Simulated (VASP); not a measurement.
# AlSi27C28 (a cell with a defect) in VASP: a series of runs, part 2 of 2

VASP 6.6.1. Earlier steps stand in the parts before.

## 3. Single point, HSE06, collinear spin, ferromagnetic start

Input file POSCAR:

```
AlSi27C28                               
1.0
    1.5465940000      8.0363460000      0.0000000000
   -7.7329770000     -2.6787820000      0.0000000000
    0.0000000000      0.0000000000     10.1265810000
  Al              Si              C             
     1    27    28
Direct
     0.3335209792811835    0.6666530532312076    0.9373934099146951
     0.1900396408140876    0.2381714178279001    0.9386209897340720
     0.6216256425930028    0.5262458333329386    0.9384517797941396
     0.0485441364715791    0.8099400607064721    0.9385833962040022
     0.4737916687577374    0.0949845934680762    0.9384930266888902
     0.9051484990118129    0.3784969569380045    0.9384690520505587
     0.7618202620526089    0.9515222197486800    0.9385934646762439
     0.5236818992699668    0.9046503014005114    0.4378201205887584
     0.3811138531634209    0.4764748634887194    0.4378150991745071
     0.8105942351162850    0.7619985280637903    0.4383637266228068
     0.2381885583485429    0.0485909334843011    0.4382676576321390
     0.6667758056283135    0.3333975859203517    0.4384595992452553
     0.0955454722422556    0.6190118128911957    0.4377682647149431
     0.9515881543479233    0.1895553952391311    0.4383783986784224
     0.2861249641006353    0.8561741123211729    0.6871413719312457
     0.1440918369155077    0.4298399170290581    0.6872265454711325
     0.5704333937076049    0.7142401119551814    0.6872238736636167
     0.0002400834596502    0.0000796248634960    0.6886899748375471
     0.4288764598725579    0.2860472158813579    0.6886430601696021
     0.8575331336368192    0.5714759292425723    0.6886202559798716
     0.7142545842067661    0.1428448015728406    0.6886665551809381
     0.2853549703145537    0.8583153091951355    0.1875591867530627
     0.1416291513458824    0.4267144526734806    0.1876121001288765
     0.5731912289562374    0.7146295376787906    0.1876402539148166
     0.0000695669518827    0.9998539679393409    0.1880026244342997
     0.4287566781926306    0.2864615859395180    0.1879035365821621
     0.8579254222904941    0.5712963750543698    0.1879299999031141
     0.7136145112581935    0.1421216951080898    0.1879618801902168
     0.3335279357078108    0.6667747806709131    0.7412837119666219
     0.1906544566536027    0.2383169326151367    0.7501683924313349
     0.6196326593764687    0.5244550848080953    0.7500870927319628
     0.0480230655190236    0.8096211028937345    0.7501164298370203
     0.4758720490579861    0.0951685837609800    0.7501227030288219
     0.9050937007714900    0.3807378701235872    0.7501218965963999
     0.7619707187760153    0.9523655549957424    0.7501691971275373
     0.5235244185687442    0.9044308826378248    0.2499572904736120
     0.3811136754609943    0.4764801697746467    0.2499853735779972
     0.8112260942486464    0.7617563363744058    0.2511735501360926
     0.2382491622001939    0.0492205775541060    0.2510620358371105
     0.6667601438805756    0.3332989610202667    0.2502130678778896
     0.0956107523260440    0.6188458903283477    0.2499441809855756
     0.9507774541250845    0.1886807116472514    0.2511461952229435
     0.2854855886346066    0.8582401813440447    0.4993616763028286
     0.1419320095214630    0.4272257666910774    0.4994363589434324
     0.5729444651382080    0.7147175541320965    0.4994349312388244
     0.0001475516396888    0.0000532056609879    0.5013228234163531
     0.4289408849874784    0.2863519678957922    0.5010277566485370
     0.8576049425247947    0.5712216043889596    0.5010247889605162
     0.7138321924478298    0.1426287476390498    0.5010539149008809
     0.2834800250725353    0.8655472923403952    0.0036372914028442
     0.1345907855887317    0.4173001497963196    0.0037192462499679
     0.5828596417310243    0.7166518981637956    0.0037536463798746
     0.0001779805879602    0.9997214626401145    0.0005472024550327
     0.4302145454709104    0.2885417224426218    0.0005726000741301
     0.8590123392246608    0.5698747624235978    0.0005995444420380
     0.7116148384492822    0.1411092830404239    0.0006201858938239
```

Input file INCAR.step1:

```
SYSTEM = AlSi27C28
ALGO = Normal ; AMIX = 0.2
AMIX_MAG = 0.8 ; BMIX = 1E-4
BMIX_MAG = 1E-4 ; EDIFF = 1E-5
ENCUT = 400 ; GGA = PE
ICORELEVEL = 1 ; ISIF = 2
ISMEAR = 0 ; ISPIN = 2
LASPH = .True. ; LORBIT = 11
LREAL = Auto ; LWAVE = .True.
MAGMOM = 0.2 0 0 0 0 0 0 0 0 0 0 0 0 0 0 0 0 0 0 0 0 0 0 0 0 0 0 0 0.2 0 0 0 0 0 0 0 0 0 0 0 0 0 0 0 0 0 0 0 0 0.2 0.2 0.2 0 0 0 0 ; NBANDS = 150
NELM = 150 ; PREC = Normal
SIGMA = 0.01
```

Input file INCAR.step2:

```
SYSTEM = AlSi27C28
ALGO = Normal ; AMIX = 0.2
AMIX_MAG = 0.8 ; BMIX = 1E-4
BMIX_MAG = 1E-4 ; EDIFF = 1E-6
ENCUT = 400 ; GGA = PE
HFSCREEN = 0.2 ; ICORELEVEL = 1
ISIF = 2 ; ISMEAR = 0
ISPIN = 2 ; ISTART = 1
LASPH = .True. ; LCHARG = .False.
LHFCALC = .True. ; LORBIT = 11
LREAL = Auto ; LWAVE = .False.
MAGMOM = 0.2 0 0 0 0 0 0 0 0 0 0 0 0 0 0 0 0 0 0 0 0 0 0 0 0 0 0 0 0.2 0 0 0 0 0 0 0 0 0 0 0 0 0 0 0 0 0 0 0 0 0.2 0.2 0.2 0 0 0 0 ; NBANDS = 150
NELM = 150 ; PREC = Normal
PRECFOCK = Fast ; SIGMA = 0.01
```

Input file KPOINTS:

```
k-points
0
Gamma
  1 1 1
  0 0 0
```

Potentials or basis: VASP PAW PBE potentials, release 64 (Al, Si, C).

Started as:

```bash
$ cat potpaw_PBE.64/Al/POTCAR potpaw_PBE.64/Si/POTCAR potpaw_PBE.64/C/POTCAR > POTCAR
$ cp INCAR.step1 INCAR
$ mpirun -np 8 vasp_gam > vasp.out
$ cp INCAR.step2 INCAR
$ mpirun -np 8 vasp_gam > vasp.out
```

Wall time 97 s (8 MPI ranks of Intel Xeon 6975P-C (Granite Rapids), shared host); peak memory 0.39 GiB.

Results (log left out):

| Property | Result |
| --- | --- |
| Free energy | -487.9210 eV |
| Largest force | 0.471 eV/Å |
| Band gap on the k mesh | 0.54 eV, direct |
| Net moment | 1.00 μB per cell |
| Site moments | Al +0.00; Si -0.00, +0.00; C +0.02, +0.01, +0.05, +0.06, +0.07, +0.04 μB |
| Valence electrons inside the program's atomic spheres | Al 0.94; Si 1.70, 1.69; C 2.56, 2.53, 2.54, 2.55 |

Forces on the atoms (eV/Å):
```
Al  -0.112 -0.339 -0.208
Si  -0.139 -0.229 -0.183
Si  -0.003 -0.316 -0.153
Si  -0.026 -0.236 -0.198
Si  -0.094 -0.261 -0.130
Si  -0.197 -0.259 -0.180
Si  -0.165 -0.341 -0.246
Si   0.032  0.026  0.042
Si  -0.003  0.042  0.053
Si   0.031  0.052  0.026
Si   0.016  0.049  0.011
Si   0.017  0.048  0.034
Si   0.021  0.061  0.046
Si   0.026  0.054  0.000
Si   0.065  0.110 -0.208
Si   0.002  0.124 -0.222
Si   0.047  0.051 -0.236
Si   0.039  0.086 -0.199
Si   0.010  0.065 -0.187
Si   0.027  0.104 -0.194
Si   0.050  0.070 -0.193
Si  -0.055 -0.101 -0.064
Si  -0.033 -0.092 -0.037
Si  -0.036 -0.104  0.019
Si  -0.034 -0.078  0.010
Si  -0.022 -0.082 -0.059
Si  -0.012 -0.050 -0.056
Si  -0.024 -0.070 -0.044
C   -0.016 -0.050  0.101
C   -0.019 -0.033  0.130
C   -0.017 -0.037  0.131
C   -0.014 -0.047  0.131
C   -0.005 -0.037  0.123
C   -0.002 -0.033  0.123
C   -0.006 -0.036  0.136
C   -0.005  0.049  0.001
C    0.015  0.056 -0.004
C   -0.011  0.051 -0.023
C    0.036  0.014  0.026
C    0.009  0.028  0.004
C    0.013  0.017  0.003
C    0.018  0.036  0.015
C   -0.022 -0.030  0.062
C   -0.024 -0.057  0.071
C   -0.004 -0.046  0.080
C   -0.022 -0.051  0.091
C   -0.021 -0.047  0.089
C   -0.019 -0.036  0.072
C   -0.005 -0.051  0.075
C    0.045  0.365  0.189
C    0.089  0.259  0.205
C    0.131  0.387  0.236
C    0.256  0.225  0.206
C    0.058  0.189  0.141
C    0.013  0.236  0.184
C    0.104  0.296  0.157
```

Levels at points of the mesh, in eV from the valence-band top:
Spin up:
```
           k point  band 109  band 110  band 111  band 112  band 113  band 114  band 115  band 116
(0.00, 0.00, 0.00)     -0.64     -0.11     -0.06     -0.03      4.56      4.57      4.63      4.69
```
Spin down:
| k point | band 109 | band 110 | band 111 | band 112 | band 113 | band 114 |
| --- | --- | --- | --- | --- | --- | --- |
| (0.00, 0.00, 0.00) | -0.41 | -0.03 | 0.00 | 0.54 | 4.58 | 4.58 |

Core levels (eV, on the scale of the bands):
```tsv
atom	levels
1 Al	1s -1495.4, 2s -93.0, 2p -54.5
2 Si	1s -1771.8, 2s -125.5, 2p -81.6
3 Si	1s -1771.8, 2s -125.6, 2p -81.6
4 Si	1s -1771.8, 2s -125.5, 2p -81.6
5 Si	1s -1771.8, 2s -125.5, 2p -81.6
6 Si	1s -1771.8, 2s -125.6, 2p -81.6
```

Caveat: the PAW data sets were made with another functional, which shifts forces and pressure a little.
